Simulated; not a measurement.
Runs of the program on CaSi3Ir. The structure is tetragonal, space group I4mm (No. 107). The conventional cell has a = 4.189 Å, b = 4.189 Å, c = 9.887 Å, α = 90.00°, β = 90.00°, γ = 90.00°. Ir (site symmetry 4mm) has 5 Si at 2.35 to 2.37 Å as nearest neighbours. Ca (site symmetry 4mm) has 12 Si at 3.10 to 3.31 Å and 5 Ir at 3.30 to 3.49 Å as nearest neighbours. Around Si (site symmetry 2mm) lie 2 Ir at 2.37 Å and 2 Si at 2.57 Å. Si (site symmetry 4mm) is surrounded by 1 Ir at 2.35 Å and 4 Si at 2.57 Å. The cell is a database's computed one.

```tsv
task	level	spin	cell	cutoff (eV)	points for each segment of the path	gap on the mesh (eV)	pressure (GPa)	largest force (eV/Å)
band structure	r2SCAN	off	as given	500	14	none	-0.4	0.16
single point	PBE	off	strained by -4 %	420	-	none	13.6	1.26
band structure	PBEsol	SOC, no magnetisation	as given	420	14	none	(b)	(c)
band structure	PBEsol	off	as given	420	14	none	-1.8	(a)
single point	PBE	off	as given	420	-	none	1.7	0.10
```

Alike in all rows: potentials or basis built-in PAW; k mesh 7 × 7 × 7; smearing fermi-dirac 0.05 eV.

Q: Fill in the values left out.

A: (a) 0.20; (b) -1.9; (c) 0.22.

Caveats: the PAW data sets come from PBE, with cores solved anew for the run's functional, which leaves a small shift of forces and pressure (some runs); spin-orbit coupling is left out, which moves the levels of the heavy elements (some runs); forces of over 1 eV/Å show positions far from the minimum, so gaps and moduli don't describe the material at rest (some runs).

A k mesh can miss the band edges, and rows without SOC leave out spin-orbit coupling on Ir.

A gap of «none» marks a metal or a gap under the smearing width.

Wall time of the runs with 5 atoms in the input: PBE single point (2 runs), 4.7 to 6 s each; PBEsol band structure, 22 s; r2SCAN band structure, 37 s; PBEsol band structure with spin-orbit coupling, 2.8 min. They ran on 2 threads of Arm Neoverse V1. Launch command: `dft run input.yaml --threads 2 --pin off --max-ram 5632MiB --backend cpu --events-out ev --progress --plain --runs-dir out`. This isn't a like-for-like benchmark. The hosts were shared, and the program was a development build.
